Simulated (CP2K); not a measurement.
Runs of CP2K 2026.2 on ZrO2. It takes space group P4_2/mnm (No. 136, tetragonal). The conventional cell has a = 4.868 Å, b = 4.868 Å, c = 3.259 Å, α = 90.00°, β = 90.00°, γ = 90.00°. Around Zr (site symmetry mmm) lie 6 O at 2.10 to 2.11 Å. Around O (site symmetry m2m) lie 3 Zr at 2.10 to 2.11 Å. Measurements of this composition are mostly on another form, of space group No. 14.

```tsv
task	level	points a segment of the path (NPOINTS)	bands added on the path	gap on the mesh (eV)	pressure (GPa)	largest force (eV/Å)
band structure	LDA	10	4	3.45	-3.0	0.08
single point	PBE	-	-	3.57	4.9	0.03
band structure	r2SCAN	10	4	4.07	(a)	0.06
single point	BLYP	-	-	3.59	10.1	0.04
single point	OLYP	-	-	(b)	4.6	0.12
single point	HLE16	-	-	3.75	-25.9	0.68
band structure	PBEsol	10	4	3.51	0.1	0.07
```

Alike in all rows: potentials or basis POTENTIAL_UZH Zr GTH-PBE-q12, O GTH-PBE-q6; DZVP-MOLOPT-PBE-GTH basis; no spin polarisation; cell as given; k mesh 6 × 6 × 8; smearing fermi-dirac 0.05 eV.

Problem. Estimate the missing entries.

Solution. (a) 2.5; (b) 3.69.

Caveats: the basis of atomic orbitals isn't converged, which shifts pressures, moduli and gaps; the potentials were made for another functional, which shifts forces and pressure (some runs); the potentials were made for a functional far from this one (some runs).

A k mesh can miss the band edges, and the runs leave out spin-orbit coupling on Zr.

Wall times with 6 atoms in the input: OLYP single point, 74 s; BLYP single point, 75 s; LDA band structure, 76 s; PBE single point, 76 s; PBEsol band structure, 78 s; HLE16 single point, 97 s; r2SCAN band structure, 3.4 min. They ran on one thread of Arm Neoverse V1. Launch command of the longest: `OMP_NUM_THREADS=1 cp2k.psmp -i zro2_bands.inp -o zro2_bands.out`. Each time covers all that its run computed. The hosts were shared, so the times are rough.
